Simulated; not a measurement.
SiO2 with Mn replacing Si, one structure, two calculations

Cell: a supercell of SiO2 (cristobalite type, P4_12_12) built from an entry of the Crystallography Open Database (COD), with the ions relaxed around the defect (PBE).

```cif
data_MnSi15O32
_symmetry_space_group_name_H-M 'C2'
_symmetry_Int_Tables_number 5
_cell_length_a 13.9260
_cell_length_b 14.0912
_cell_length_c 9.9058
_cell_angle_alpha 90.000
_cell_angle_beta 134.662
_cell_angle_gamma 90.000
loop_
_atom_site_label
_atom_site_type_symbol
_atom_site_symmetry_multiplicity
_atom_site_Wyckoff_symbol
_atom_site_fract_x
_atom_site_fract_y
_atom_site_fract_z
Mn Mn 2 a 0.0000 0.8425 0.0000
Si2 Si 2 a 0.5000 0.8615 0.0000
Si3 Si 4 c 0.7401 0.5934 0.4747
Si5 Si 4 c 0.9625 0.7467 0.6733
Si6 Si 4 c 0.4756 0.7519 0.7089
Si7 Si 4 c 0.2259 0.9922 0.1853
Si8 Si 4 c 0.7276 0.0086 0.2051
Si9 Si 4 c 0.2452 0.6561 0.9938
Si11 Si 2 b 0.5000 0.8930 0.5000
Si12 Si 2 b 0.0000 0.9054 0.5000
O17 O 4 c 0.1246 0.9071 0.0338
O18 O 4 c 0.6210 0.9261 0.0577
O19 O 4 c 0.8592 0.6610 0.5314
O20 O 4 c 0.3898 0.6547 0.6039
O21 O 4 c 0.1178 0.7131 0.8043
O22 O 4 c 0.6362 0.7312 0.8515
O23 O 4 c 0.3824 0.9600 0.3198
O24 O 4 c 0.8806 0.9732 0.3239
O25 O 4 c 0.3042 0.5836 0.9393
O26 O 4 c 0.8031 0.6018 0.9173
O27 O 4 c 0.5679 0.8280 0.4496
O28 O 4 c 0.0661 0.8390 0.4486
O29 O 4 c 0.5603 0.7945 0.1785
O30 O 4 c 0.0680 0.7740 0.2000
O31 O 4 c 0.3050 0.5191 0.6878
O32 O 4 c 0.7948 0.5334 0.6580
```

One atom of each set is listed; the run and its k-mesh use a cell of 48 atoms with edges of 9.91, 9.91, 9.91 Å.

First run. Level of theory: DFT, PBE, plane waves and PAW, scalar-relativistic, collinear spin, 420 eV cutoff, Γ-centred 3×3×3 k-points, Fermi–Dirac smearing 0.01 eV. Start moments as typed (μB): 3 on each Mn, none on the rest.

```csv
site,V_zz (10²¹ V/m²),η,m (μB)
Mn,5.14,0.23,2.22
Si3,-0.51,0.83,0.00
Si5,-0.52,0.26,0.01
Si11,-0.17,0.48,0.00
O17,7.82,0.19,0.05
O20,9.67,0.18,0.00
O21,9.61,0.18,0.00
O22,9.52,0.18,0.00
O25,9.53,0.18,0.00
O26,9.52,0.23,0.00
O28,9.40,0.17,0.00
O29,9.33,0.23,0.00
O30,6.99,0.29,0.04
O32,9.80,0.15,0.00
```

Second run. The same atoms and settings, except that the functional is r2SCAN and the cutoff is 500 eV.

Problem. What does the second run give?

Solution. 

| site | V_zz | η | change of V_zz | m (μB) |
| --- | --- | --- | --- | --- |
| Mn | 5.34 | 0.30 | +0.20 | 2.35 |
| Si3 | -0.50 | 0.79 | +0.01 | 0.00 |
| Si5 | -0.52 | 0.35 | 0.00 | 0.00 |
| Si11 | -0.18 | 0.36 | -0.01 | 0.00 |
| O17 | 8.19 | 0.26 | +0.37 | 0.04 |
| O20 | 9.55 | 0.18 | -0.12 | 0.00 |
| O21 | 9.49 | 0.18 | -0.12 | 0.00 |
| O22 | 9.41 | 0.18 | -0.11 | 0.00 |
| O25 | 9.41 | 0.18 | -0.12 | 0.00 |
| O26 | 9.40 | 0.23 | -0.12 | 0.00 |
| O28 | 9.27 | 0.16 | -0.13 | 0.00 |
| O29 | 9.21 | 0.23 | -0.12 | 0.00 |
| O30 | 6.85 | 0.29 | -0.14 | 0.03 |
| O32 | 9.69 | 0.15 | -0.11 | 0.00 |

The largest change of V_zz is on O17, from 7.82 to 8.19. The whole tensor moves most on Mn, by 1.03 along its most changed direction. In per cent, |V_zz| changes by +4 on Mn, -2 to +1 on Si, -2 to +5 on O (all sites that start above 0.5). The table leaves out 12 of the 26 sites, with |V_zz| up to 9.66; their tensors move by 0.13 at most along any direction. The statements above cover all sites.

The defect repeats with the cell of 48 atoms, so it feels its images: sites between two images don't show the values beside a lone defect, and zeros or small values of η there can come from the images' arrangement. O and Si carry a gradient in the pure host already, so the values there aren't the defect's effect alone. The relaxation keeps the site symmetry 2 of the start, so the impurity can move only along its axis; a start off the site could end lower.
For the first run: With a gap of 0.7 eV on this mesh, small gradients can still move by 0.1 × 10²¹ V/m² or more as the k-mesh gets denser.
For the second run: The program didn't check the stability of this electronic state in full, so a lower one may lie near.

Cost: of two timed runs behind this (inputs of 48 atoms), the shorter took 3.9 min of wall time and the longer 12 min, on 4 threads of AMD EPYC 9R14 (Zen 4). Launch command: `dft run input.yaml --threads 4 --pin off --max-ram 10240MiB --backend cpu --events-out ev --progress --plain --runs-dir out`. The machines were shared with other jobs. The program was a development build.
